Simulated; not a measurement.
**Ba$_{2}$HN: how the k-point mesh moves the results**

The calculation used DFT r2SCAN, scalar-relativistic, plane waves, PAW.

```yaml
crystal:
  lattice:
    - [2.01300, 1.16221, 6.83100]
    - [-2.01300, 1.16221, 6.83100]
    - [0.00000, -2.32441, 6.83100]
  atoms:
    - { symbol: Ba, position: [0.24004, 0.24004, 0.24004] }
    - { symbol: Ba, position: [0.75996, 0.75996, 0.75996] }
    - { symbol: H, position: [0.00000, 0.00000, 0.00000] }
    - { symbol: N, position: [0.50000, 0.50000, 0.50000] }
```

* plane-wave cutoff: 500 eV
* occupation rule: Gaussian smearing, 0.02 eV
* spin treatment: unpolarised

The atoms stay fixed while the k-point mesh is varied. ΔE is the energy extrapolated to zero smearing, less that of the reference run (12×12×12). The cell isn't necessarily relaxed at this level. The meshes are Γ-centred. Spin–orbit coupling is left out. Pressure is positive in compression.

```json
{"mesh": "3×3×3", "ΔE (meV/atom)": "-0.59", "P (GPa)": "-0.28", "largest change of a force component (eV/Å)": "0.112", "gap on mesh (eV)": "1.854", "irreducible points": "6"}
{"mesh": "6×6×6", "ΔE (meV/atom)": "0.00", "P (GPa)": "-0.26", "largest change of a force component (eV/Å)": "0.000", "gap on mesh (eV)": "1.323", "irreducible points": "32"}
{"mesh": "9×9×9", "ΔE (meV/atom)": "0.00", "P (GPa)": "-0.26", "largest change of a force component (eV/Å)": "0.000", "gap on mesh (eV)": "1.393", "irreducible points": "85"}
{"mesh": "12×12×12", "ΔE (meV/atom)": "0.00", "P (GPa)": "-0.26", "largest change of a force component (eV/Å)": "0.000", "gap on mesh (eV)": "1.319", "irreducible points": "189"}
```

Time and hardware: 4 timed runs behind this (r2SCAN single point; inputs of 4 atoms) needed 1.9 to 20 s of wall time each, on 2 threads (processor not recorded). The program was a development build.
